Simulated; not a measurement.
# CdPbS₂: energy from the work of forces and stress

```
Cd Pb S
1.0
     4.09158    0.00000    0.00000
     0.00000    4.09158    0.00000
     0.00000    0.00000    5.79443
Cd Pb S
1 1 2
Direct
  0.00000 0.00000 0.00000
  0.50000 0.50000 0.50000
  0.00000 0.00000 0.50000
  0.50000 0.50000 0.00000
```

These are results of DFT PBE, scalar-relativistic, plane waves, PAW, not measurements.

Cutoff 420 eV; k points 10×10×8 on the computed 4-atom cell (Γ-centred); Gaussian smearing, width 0.10 eV; no spin polarisation.

At the start the stress (GPa, compression positive, xx yy zz yz xz xy) is -0.35 -0.35 -0.69 0.00 0.00 0.00 and all forces are under 0.005 eV/Å. Each variant moves atoms by u and then strains the cell by ε, so an atom ends at (r + u)(1 + ε); shears are tensor components, each standing twice in ε. The starting volume is 97.00 Å³.

Variant 1: strain (xx yy zz yz xz xy, %) 1.94 1.94 -1.06 0.00 0.00 0.00. There the stress is -2.49 -2.49 -0.51 0.00 0.00 0.00 GPa.

Variant 2: strain (xx yy zz yz xz xy, %) 1.71 1.71 7.71 0.00 0.00 0.00, moves (Å) Cd1 (0.000, 0.000, -0.051); Pb2 (0.000, 0.000, 0.024); S3 (0.000, 0.000, 0.015); S4 (0.000, 0.000, 0.012). There the stress is -4.05 -4.05 -6.25 0.00 0.00 0.00 GPa and the forces (eV/Å) are Cd1 (0.00, 0.00, -0.06); Pb2 (0.00, 0.00, -0.04); S3 (0.00, 0.00, 0.12); S4 (0.00, 0.00, -0.02).

Variant 3: strain (xx yy zz yz xz xy, %) -1.59 -1.59 7.41 0.00 0.00 0.00. There the stress is 0.23 0.23 -5.09 0.00 0.00 0.00 GPa.

Variant 4: strain (xx yy zz yz xz xy, %) 0.49 0.49 -1.89 -2.00 -2.00 0.82, moves (Å) Cd1 (0.015, 0.015, -0.014); Pb2 (0.003, 0.003, 0.040); S3 (-0.009, -0.009, -0.032); S4 (-0.009, -0.009, 0.006). There the stress is -0.47 -0.47 1.42 0.85 0.85 -0.54 GPa and the forces (eV/Å) are Cd1 (0.02, 0.02, 0.04); Pb2 (-0.02, -0.02, -0.16); S3 (0.02, 0.02, 0.08); S4 (-0.01, -0.01, 0.04).

Problem. Estimate each change of free energy from forces and stresses by the trapezoid rule along the path (r + tu)(1 + tε), t from 0 to 1, and compare with the computed change.

Solution. The derivative of the energy along the path is −F·u(1 + tε) for the atoms and −V σ(1 + tε)⁻¹ : ε for the cell, with F, σ and V taken at t (σ positive in compression; 1 eV/Å³ = 160.2 GPa). Averaging t = 0 and t = 1 gives, in meV per atom:
| variant | work on atoms | work on cell | sum | computed |
| --- | --- | --- | --- | --- |
| 1 | 0.0 | 7.4 | 7.4 | 7.7 |
| 2 | -0.5 | 54.1 | 53.6 | 60.2 |
| 3 | 0.0 | 31.2 | 31.2 | 35.6 |
| 4 | 1.0 | 7.5 | 8.5 | 8.4 |

The rule is exact for a quadratic energy surface and overshoots a term ct³ by c/2, so the difference between the last two columns measures the net anharmonic part along the path (terms of opposite sign can cancel, and the finite basis adds a little): 1 to 12 % here.

Spin–orbit coupling is left out, which can shift energies with elements as heavy as these.

Cost: 5 timed runs behind this (PBE single point; inputs of 4 atoms) took 12 to 44 s of wall time each (median 15 s), on one thread (processor not recorded). The program was a development build.
